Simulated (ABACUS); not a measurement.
# Tl2S (P-3m1) in ABACUS: convergence with density cutoff

Aim: find how far density cutoff must go before the results for Tl2S settle, at RPBE. This setting moves, with any that are tied to it; all else stays.

The COD entry that gives the cell may itself be a prediction, so a difference from it is no test against experiment.

Program: ABACUS 3.10.1. These are calculated values, not measurements. Logs are shortened: lines on timing, memory, paths and dates and some standing lists are left out, and cuts for length are marked.

### 1 Starting point

The structure is trigonal, space group P-3m1 (No. 164). Conventional cell: a = 4.050 Å, b = 4.050 Å, c = 6.063 Å, α = 90.00°, β = 90.00°, γ = 120.00°. Tl (site symmetry 3m) is surrounded by 3 S at 2.87 Å. S (site symmetry -3m) has 6 Tl at 2.87 Å as nearest neighbours.

The cell comes from a database or a generator and needn't be the stable form of this composition.

### 2 With density cutoff 160 Ry

Contents of INPUT:

```
INPUT_PARAMETERS
suffix              Tl2S
calculation         scf
basis_type          pw
pseudo_dir          ./
symmetry            1
dft_functional      GGA_X_RPBE+GGA_C_PBE
ecutwfc             40
pseudo_rcut         10
nspin               1
nbands              20
ks_solver           dav
smearing_method     mp
smearing_sigma      0.00734986
scf_thr             1e-08
scf_nmax            100
mixing_type         broyden
mixing_beta         0.7
cal_force           1
cal_stress          1
ecutrho             160
kpar                4
```

Contents of STRU:

```
ATOMIC_SPECIES
Tl 204.3800 tl_pbe_v1.2.uspp.F.UPF
S 32.0600 s_pbe_v1.4.uspp.F.UPF

LATTICE_CONSTANT
1.8897261246

LATTICE_VECTORS
4.0500000000 0.0000000000 0.0000000000
-2.0250000000 3.5074028853 0.0000000000
0.0000000000 0.0000000000 6.0633333333

ATOMIC_POSITIONS
Direct

Tl
0.0
2
0.6666666667 0.3333333333 0.2742000000 1 1 1
0.3333333333 0.6666666667 0.7258000000 1 1 1

S
0.0
1
0.0000000000 0.0000000000 0.0000000000 1 1 1
```

Contents of KPT:

```
K_POINTS
0
Gamma
6 6 4 0 0 0
```

Potentials or basis: GBRV ultrasoft 1.5 PBE, plane waves.

Run with:

```console
$ OMP_NUM_THREADS=1 mpirun -np 4 abacus > log
```

It took 12 s on 4 MPI ranks of AMD EPYC 9R45 (Zen 5), shared host; peak memory 0.56 GiB.

Results:

- Free energy: -4275.9903 eV
- Pressure: 4.5 GPa
- Largest force: 0.188 eV/Å
- Band gap on the k mesh: none (metal or under the smearing width)

### 3 With density cutoff 200 Ry

Edit INPUT of step 2 so:

```diff
@@ -20,3 +20,3 @@
 cal_stress          1
-ecutrho             160
+ecutrho             200
 kpar                4
```

STRU is that of step 2.

KPT is that of step 2.

Potentials or basis: GBRV ultrasoft 1.5 PBE, plane waves.

Run with:

```console
$ OMP_NUM_THREADS=1 mpirun -np 4 abacus > log
```

It took 15 s on 4 MPI ranks of AMD EPYC 9R45 (Zen 5), shared host; peak memory 0.68 GiB.

Results:

| Property | Result |
| --- | --- |
| Free energy | -4275.9899 eV |
| Pressure | 4.5 GPa |
| Largest force | 0.189 eV/Å |
| Band gap on the k mesh | none (metal or under the smearing width) |

### 4 With density cutoff 240 Ry

Edit INPUT of step 3 so:

```diff
@@ -20,3 +20,3 @@
 cal_stress          1
-ecutrho             200
+ecutrho             240
 kpar                4
```

STRU is that of step 3.

KPT is that of step 3.

Run with:

```console
$ OMP_NUM_THREADS=1 mpirun -np 4 abacus > log
```

Run time: 19 s. Hardware: 4 MPI ranks of AMD EPYC 9R45 (Zen 5), shared host; peak memory 0.8 GiB.

What came out:

```yaml
Free_energy: -4275.9929 eV
Pressure: 4.5 GPa
Largest_force: 0.188 eV/Å
Band_gap_on_the_k_mesh: none (metal or under the smearing width)
```

### 5 With density cutoff 320 Ry

Edit INPUT of step 4 so:

```diff
@@ -20,3 +20,3 @@
 cal_stress          1
-ecutrho             240
+ecutrho             320
 kpar                4
```

STRU is that of step 4.

KPT is that of step 4.

Run with:

```console
$ OMP_NUM_THREADS=1 mpirun -np 4 abacus > log
```

Run time: 26 s. Hardware: 4 MPI ranks of AMD EPYC 9R45 (Zen 5), shared host; peak memory 1.1 GiB.

The run converged. Its results:

```
Free energy            : -4275.9911 eV
Pressure               : 4.5 GPa
Largest force          : 0.187 eV/Å
Band gap on the k mesh : none (metal or under the smearing width)
```

### 6 With density cutoff 400 Ry

Edit INPUT of step 5 so:

```diff
@@ -20,3 +20,3 @@
 cal_stress          1
-ecutrho             320
+ecutrho             400
 kpar                4
```

STRU is that of step 5.

KPT is that of step 5.

Potentials or basis: GBRV ultrasoft 1.5 PBE, plane waves.

Run with:

```console
$ OMP_NUM_THREADS=1 mpirun -np 4 abacus > log
```

It took 35 s on 4 MPI ranks of AMD EPYC 9R45 (Zen 5), shared host; peak memory 1.3 GiB.

It converged, with:

```yaml
Free_energy: -4275.9887 eV
Pressure: 4.5 GPa
Largest_force: 0.189 eV/Å
Band_gap_on_the_k_mesh: none (metal or under the smearing width)
```

### 7 With density cutoff 480 Ry

Edit INPUT of step 6 so:

```diff
@@ -20,3 +20,3 @@
 cal_stress          1
-ecutrho             400
+ecutrho             480
 kpar                4
```

STRU is that of step 6.

KPT is that of step 6.

Run with:

```console
$ OMP_NUM_THREADS=1 mpirun -np 4 abacus > log
```

It took 46 s on 4 MPI ranks of AMD EPYC 9R45 (Zen 5), shared host; peak memory 1.6 GiB.

It converged, with:

```yaml
Free_energy: -4275.9899 eV
Pressure: 4.5 GPa
Largest_force: 0.187 eV/Å
Band_gap_on_the_k_mesh: none (metal or under the smearing width)
```

### 8 With density cutoff 640 Ry

Edit INPUT of step 7 so:

```diff
@@ -20,3 +20,3 @@
 cal_stress          1
-ecutrho             480
+ecutrho             640
 kpar                4
```

STRU is that of step 7.

KPT is that of step 7.

Potentials or basis: GBRV ultrasoft 1.5 PBE, plane waves.

Run with:

```console
$ OMP_NUM_THREADS=1 mpirun -np 4 abacus > log
```

running log:

```text
ABACUS v3.10.1

               Atomic-orbital Based Ab-initio Computation at UStc

 ------------------------------------------------------------------------------------

 READING GENERAL INFORMATION
                           global_out_dir = OUT.Tl2S/
                           global_in_card = INPUT
                               pseudo_dir = ./
                              orbital_dir =
                                    DSIZE = 4
                                    GSIZE = 1

 READING UNITCELL INFORMATION
                                    ntype = 2
                  lattice constant (Bohr) = 1.88973
              lattice constant (Angstrom) = 1

 READING ATOM TYPE 1
                               atom label = Tl
                      L=0, number of zeta = 1
                      L=1, number of zeta = 1
                      L=2, number of zeta = 1
             number of atom for this type = 2

 READING ATOM TYPE 2
                               atom label = S
                      L=0, number of zeta = 1
                      L=1, number of zeta = 1
                      L=2, number of zeta = 1
             number of atom for this type = 1

                        TOTAL ATOM NUMBER = 3
DIRECT COORDINATES
    atom                   x                   y                   z     mag                  vx                  vy                  vz
taud_Tl1            0.6666666667        0.3333333333        0.2742000000  0.0000        0.0000000000        0.0000000000        0.0000000000
taud_Tl2            0.3333333333        0.6666666667        0.7258000000  0.0000        0.0000000000        0.0000000000        0.0000000000
taud_S1            0.0000000000        0.0000000000        0.0000000000  0.0000        0.0000000000        0.0000000000        0.0000000000

                          Volume (Bohr^3) = 581.231
                             Volume (A^3) = 86.1294

 Lattice vectors: (Cartesian coordinate: in unit of a_0)
                +4.05                  +0                  +0
               -2.025             +3.5074                  +0
                   +0                  +0            +6.06333
 Reciprocal vectors: (Cartesian coordinate: in unit of 2 pi/a_0)
            +0.246914           +0.142556                  -0
                   -0           +0.285111                  -0
                   +0                  -0           +0.164926
 The esolver type has been set to : ksdft_pw

                PAO radial cut off (Bohr) = 10

 Read in pseudopotential file is tl_pbe_v1.2.uspp.F.UPF
                     pseudopotential type = US
          exchange-correlation functional = PBE
                 nonlocal core correction = 1
                        valence electrons = 13
                                     lmax = 2
                           number of zeta = 3
                     number of projectors = 6
                           L of projector = 0
                           L of projector = 0
                           L of projector = 1
                           L of projector = 1
                           L of projector = 2
                           L of projector = 2
 XC functional updated to : GGA_X_RPBE+GGA_C_PBE
          exchange-correlation functional = GGA_X_RPBE+GGA_C_PBE
                PAO radial cut off (Bohr) = 10

 Read in pseudopotential file is s_pbe_v1.4.uspp.F.UPF
                     pseudopotential type = US
          exchange-correlation functional = PBE
                 nonlocal core correction = 1
                        valence electrons = 6
                                     lmax = 2
                           number of zeta = 2
                     number of projectors = 6
                           L of projector = 0
                           L of projector = 0
                           L of projector = 1
                           L of projector = 1
                           L of projector = 2
                           L of projector = 2
 XC functional updated to : GGA_X_RPBE+GGA_C_PBE
          exchange-correlation functional = GGA_X_RPBE+GGA_C_PBE
     initial pseudo atomic orbital number = 22

 SETUP THE ELECTRONS NUMBER
            electron number of element Tl = 13
      total electron number of element Tl = 26
             electron number of element S = 6
       total electron number of element S = 6
            AUTOSET number of electrons:  = 32
[... 125 lines left out ...]
       6  0.50000000  0.33333333  0.00000000  0.0833       8
[... 16 lines left out ...]
      23  0.50000000  0.33333333  0.50000000  0.0833      80
      24  0.33333333  0.33333333  0.50000000  0.0139      86

                               nkstot now = 24
[... K-POINTS DIRECT COORDINATES: 24 rows ...]

           k-point number in this process = 6
       minimum distributed K point number = 6
[... stars of the k points ...]

[... K-POINTS CARTESIAN COORDINATES: 6 rows ...]

[... K-POINTS DIRECT COORDINATES: 6 rows ...]

 SETUP PLANE WAVES FOR WAVE FUNCTIONS
     energy cutoff for wavefunc (unit:Ry) = 40
              fft grid for wave functions = [ 32, 32, 48 ]
                    number of plane waves = 3549
                         number of sticks = 199

 PARALLEL PW FOR WAVE FUNCTIONS
     PROC   COLUMNS(POT)             PW
        1            199           3549
 --------------- sum -------------------
        1            199           3549

 SETUP NONLOCAL PSEUDOPOTENTIALS IN PLANE WAVE BASIS
 Tl non-local projectors:
 projector 1 L=0
 projector 2 L=0
 projector 3 L=1
 projector 4 L=1
 projector 5 L=2
 projector 6 L=2
 S non-local projectors:
 projector 1 L=0
 projector 2 L=0
 projector 3 L=1
 projector 4 L=1
 projector 5 L=2
 projector 6 L=2
      TOTAL NUMBER OF NONLOCAL PROJECTORS = 54

 Init Non-Local PseudoPotential table :
 Init Non-Local-Pseudopotential done.

                                     npwx = 2537

 Make real space PAO into reciprocal space.
       max mesh points in Pseudopotential = 789
     dq(describe PAO in reciprocal space) = 0.01
                                    max q = 763

 number of pseudo atomic orbitals for Tl is 3
WARNING: norm of atomic wavefunction # 2 of atomic type Tl is 0.999997, renormalized
WARNING: norm of atomic wavefunction # 3 of atomic type Tl is 0.99757, renormalized

 number of pseudo atomic orbitals for S is 2
WARNING: norm of atomic wavefunction # 2 of atomic type S is 0.999995, renormalized

 -------------------------------------------
 SELF-CONSISTENT
 -------------------------------------------
                                 init_chg = atomic

 PW ALGORITHM --------------- ION=   1  ELEC=   1--------------------------------

 Notice: Threshold on eigenvalues was too large.
 hsover_error=0.32 > DRHO=0.197255
 Origin diag ethr = 0.01
 New diag ethr = 0.000616421

 Density error is 0.198675613418
                          Error Threshold = 0.000616420914604
----------------------------------------------------------
     Energy           Rydberg                 eV
----------------------------------------------------------
 E_KohnSham     -314.2095552149      -4275.0403169687
 E_Harris       -314.3799512096      -4277.3586734123
 E_Fermi        0.6049726432         8.2310750817
----------------------------------------------------------
[... 87 lines left out ...]
 Density error is 7.80144461502e-10
                          Error Threshold = 6.39599195278e-11
----------------------------------------------------------
     Energy           Rydberg                 eV
----------------------------------------------------------
 E_KohnSham     -314.2792854856      -4275.9890459723
 E_KS(sigma->0) -314.2792743491      -4275.9888944524
 E_Harris       -314.2793573411      -4275.9900236172
 E_band         -1.5526794716        -21.1252879816
 E_one_elec     -55.5440678564       -755.7158129457
 E_Hartree      51.6971467506        703.3757661509
 E_xc           -132.9050826497      -1808.2664171969
 E_Ewald        -177.5272483206      -2415.3821274208
 E_entropy(-TS) -0.0000334095        -0.0004545598
 E_descf        0.0000000000         0.0000000000
 E_exx          0.0000000000         0.0000000000
 E_Fermi        0.6058788234         8.2434042962
----------------------------------------------------------

 charge density convergence is achieved
 final etot is -4275.989046 eV
 EFERMI = 8.2434042962 eV

 STATE ENERGY(eV) AND OCCUPATIONS    NSPIN == 1
 1/6 kpoint (Cartesian) = 0.0000 0.0000 0.0000 (2537 pws)
       1       -4.86526      0.0138889
       2       -3.05495      0.0138889
       3       -3.04846      0.0138889
       4       -3.04846      0.0138889
       5       -3.03314      0.0138889
       6       -3.03314      0.0138889
[... 122 lines left out ...]
      19        11.0788   -1.84483e-87
      20        12.7821   -2.95310e-87

------------------------------------------------------------------------------------------
 TOTAL-FORCE (eV/Angstrom)
------------------------------------------------------------------------------------------
                       Tl1         0.0000000000         0.0000000000         0.1866460314
                       Tl2         0.0000000000         0.0000000000        -0.1866460314
                        S1         0.0000000000         0.0000000000         0.0000000000
------------------------------------------------------------------------------------------

----------------------------------------------------------------
 TOTAL-STRESS (KBAR)
----------------------------------------------------------------
        47.2208800251        -0.0000000000        -0.0000000000
         0.0000000000        47.2208800259         0.0000000000
         0.0000000000        -0.0000000000        41.1926707593
----------------------------------------------------------------
 TOTAL-PRESSURE: 45.211477 KBAR

 --------------------------------------------
 !FINAL_ETOT_IS -4275.9890459723465028 eV
 --------------------------------------------
```

Run time: 67 s. Hardware: 4 MPI ranks of AMD EPYC 9R45 (Zen 5), shared host; peak memory 2.4 GiB.

Results:

```
Free energy            : -4275.9890 eV
Pressure               : 4.5 GPa
Largest force          : 0.187 eV/Å
Band gap on the k mesh : none (metal or under the smearing width)
```

### 9 The series at a glance

| density cutoff | energy less the tightest run, at zero smearing (meV/atom) | pressure (GPa) | largest force (eV/Å) | SCF cycles | CPU time (s) |
| --- | --- | --- | --- | --- | --- |
| 160 Ry | -0.40 | 4.52 | 0.188 | 9 | 46 |
| 200 Ry | -0.27 | 4.48 | 0.189 | 9 | 59 |
| 240 Ry | -1.28 | 4.54 | 0.188 | 9 | 75 |
| 320 Ry | -0.69 | 4.49 | 0.187 | 9 | 110 |
| 400 Ry | 0.10 | 4.51 | 0.189 | 9 | 140 |
| 480 Ry | -0.29 | 4.53 | 0.187 | 9 | 180 |
| 640 Ry | 0.00 | 4.52 | 0.187 | 9 | 270 |

Against the tightest run, the energy stays within 1 meV/atom from 320 Ry on; the pressure stays within 0.1 GPa from 160 Ry on; the largest force stays within 0.005 eV/Å from 160 Ry on. The tightest run that finished is the yardstick and may itself not be fully converged.

Caveats: the potentials were made for another functional, which shifts forces and pressure.
